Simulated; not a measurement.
**CaMn2As2**

**What was measured.** “Antiferromagnetism in trigonal SrMn2As2 and CaMn2As2 single crystals”, 2016, arxiv:1605.02052 reports, for a powder of CaMn2As2 at 300 K: lattice constant a 4.2376 ± 0.0001 Å; lattice constant c 7.0331 ± 0.0002 Å.

The results are compared with them further down.

Computed with an electronic-structure code (plane waves, PAW, 420 eV cutoff): PBE, scalar-relativistic, collinear spin, 8×8×4 k-mesh, Gaussian smearing of 0.05 eV. The datasets are the program's generated set soft_2.

```yaml
crystal:
  lattice:
    - [4.15275, 0.00000, 0.00000]
    - [-2.07637, 3.59639, 0.00000]
    - [0.00000, 0.00000, 6.95800]
  atoms:
    - { symbol: As, position: [0.66667, 0.33333, 0.73658] }
    - { symbol: As, position: [0.33333, 0.66667, 0.26342] }
    - { symbol: Ca, position: [0.00000, 0.00000, 0.00000] }
    - { symbol: Mn, position: [0.33333, 0.66667, 0.61372] }
    - { symbol: Mn, position: [0.66667, 0.33333, 0.38628] }
```

The chain of runs began from a structure of the Materials Project database, expanded in volume; all values here are this work's own. Such entries can be computed or ordered models and not known phases.

Magnetic state: antiferromagnetic, site spin moments Mn 3.48, -3.48 μB.

The cell above was scaled in volume, and shape and atoms were relaxed at each volume within its symmetry. Energies are counted from the cell above.

```tsv
V (Å³/atom)	ΔE (meV/atom)	P from the stress (GPa)
19.640	11.62	3.38
19.952	6.02	2.37
20.368	1.47	1.15
20.783	0.00	0.02
21.199	1.29	-0.99
21.615	5.05	-1.92
22.238	14.89	-3.14
22.862	29.22	-4.21
```

Problem. Do the energies and the pressures agree? Compare −ΔE/ΔV between neighbouring points (1 meV/Å³ = 0.1602 GPa) with the mean of their pressures.

Solution. 
```csv
interval (Å³/atom),−ΔE/ΔV (GPa),mean P (GPa)
19.64 to 19.95,2.9,2.9
19.95 to 20.37,1.8,1.8
20.37 to 20.78,0.6,0.6
20.78 to 21.20,-0.5,-0.5
21.20 to 21.61,-1.4,-1.5
21.61 to 22.24,-2.5,-2.5
22.24 to 22.86,-3.7,-3.7
```
They differ by 0.02 GPa at most.

Problem. What do the two routes give for V0, B0 and B0′?

Solution. A third-order Birch–Murnaghan fit of the energies: V0 = 20.79 Å³/atom, B0 = 53 GPa, B0′ = 3.9. A polynomial of P in ln V, with B = −dP/d ln V at P = 0: V0 = 20.79 Å³/atom, B0 = 53 GPa, B0′ = 3.8.

The largest spin moment goes from 3.31 to 3.71 μB along the curve.

Gaps on the mesh from the smallest volume to the largest (eV): metal, metal, metal, metal, metal, metal, metal, 0.06.

B0·V0 = 53.1 GPa × 20.79 Å³ = 6.89 eV/atom sets the scale: near the minimum ΔE ≈ ½ B0 V0 x², with x = V/V0 − 1, and a pressure of 0.5 GPa squeezes the volume by about 1 %. At the ends of the curve: x = −5.5 % predicts 10.6 meV/atom and the run gives 11.6; x = +9.9 % predicts 34.1 meV/atom and the run gives 29.2. Compression costs more and expansion less than the parabola says, since the crystal stiffens as it shrinks; B0′ measures that.

The site moments grow with the volume, as the open shell mixes less with its neighbours.

**Against experiment.** Against the measured lattice constant a of CaMn2As2, 4.2376 Å (300 K; powder; “Antiferromagnetism in trigonal SrMn2As2 and CaMn2As2 single crystals”, 2016, arxiv:1605.02052), the calculated 4.153 Å is off by -2.0 %. Measured lattice constant c of CaMn2As2: 7.0331 Å (300 K; powder; “Antiferromagnetism in trigonal SrMn2As2 and CaMn2As2 single crystals”, 2016, arxiv:1605.02052). This calculation gives 6.958 Å (-1.1 %). The calculation is for a static lattice, without zero-point motion or thermal expansion, which are too small to cover a miss of this size; in a 3d magnet a moment that comes out too small shrinks the cell, or the sample quoted differs.

The moments change along the equation of state, so B0 holds a magnetic softening and is less sure. The run wasn't fully tested for a lower electronic state. Site moments are of spin, integrated over atomic spheres.

Timing: 8 of the runs behind this (inputs of 5 atoms) took 35 to 95 s of wall time each (median 47 s), on 4 threads of Arm Neoverse V1. Launch command: `dft run input.yaml --threads 4 --pin off --max-ram 7168MiB --backend cpu --events-out ev --progress --plain --runs-dir out`. The hosts were shared, and the program was a development build.
